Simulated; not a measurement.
Telling polymorphs of Li2O apart by O-17

All values are calculated (DFT, PBE, plane waves and PAW, scalar-relativistic, 420 eV cutoff), not measured. Q(O-17) = -25.58 mb, I = 5/2. The cells come from the COD and the Materials Project (computed, not necessarily observed phases), with the atoms as given or relaxed (PBE, cell held). Calculated pressures reach 4 GPa in size in them. Spin–orbit coupling is left out.

Q: A calculated O-17 parameter set reads: |C_Q| = 0.248 MHz, η = 0.52. Which structure does it belong to?
A.
Li2O
Space group Fm-3m (No. 225); a = 4.6100 Å.

```csv
site,Wyckoff,site symmetry,x,y,z
Li,8c,-43m,0.2500,0.2500,0.2500
O,4a,m-3m,0.0000,0.0000,0.0000
```
B.
Li2O
Space group Pnma (No. 62); a = 5.0446, b = 3.0809, c = 5.8165 Å.

```
site  Wyckoff  site symmetry       x       y       z
 Li1       4c            .m.  0.0115  0.2500  0.1593
 Li2       4c            .m.  0.1411  0.2500  0.5798
   O       4c            .m.  0.2465  0.7500  0.3996
```

A: B. Li2O in Pnma gives |C_Q| = 0.248 MHz, η = 0.52; there O has 9 Li at 1.94–2.39 Å. Li2O in Fm-3m gives no gradient; there O has 8 Li at 2.00 Å.

Run times: of two timed runs behind this (inputs of 3 to 12 atoms), the shorter took 1.5 s of wall time and the longer 7.3 s, on one thread of Arm Neoverse V1 or Arm Neoverse V2. The hosts were shared, so the times are rough. The program was a development build.
